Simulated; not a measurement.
The system is TiAu.

```
Au Ti
1.0
     3.25400    0.00000    0.00000
     0.00000    3.25400    0.00000
     0.00000    0.00000    3.25400
Au Ti
1 1
Direct
  0.00000 0.00000 0.00000
  0.50000 0.50000 0.50000
```

Measurements of this composition are mostly on another form, of space group No. 51.

Base run:

```yaml
Program: an electronic-structure code
Functional: PBEsol
Potentials_or_basis: all-electron LAPW, non-relativistic
Cutoff: 245 eV (chosen from the basis error)
Basis_error_allowed: 0.001 eV/atom
k_mesh: 8 × 8 × 8
Occupations: fermi-dirac, width 0.05 eV
Spin: no spin polarisation
```

Its results: pressure 11.0 GPa.

Q: The run is repeated on the same cell with these changes: potentials or basis from all-electron LAPW, non-relativistic to all-electron LAPW, inner shells corrected to Dirac's equation. What comes out?

A: Pressure -4.9 GPa.

Caveats: relativity is left out, which matters for the heavier elements (some runs).

Time and hardware: of two timed runs behind this (PBEsol band structure; inputs of 2 atoms), the shorter took 14 s of wall time and the longer 15 s, on one thread of AMD EPYC 7R43 (Zen 3). The hosts were shared, so the times are rough. The program was a development build.
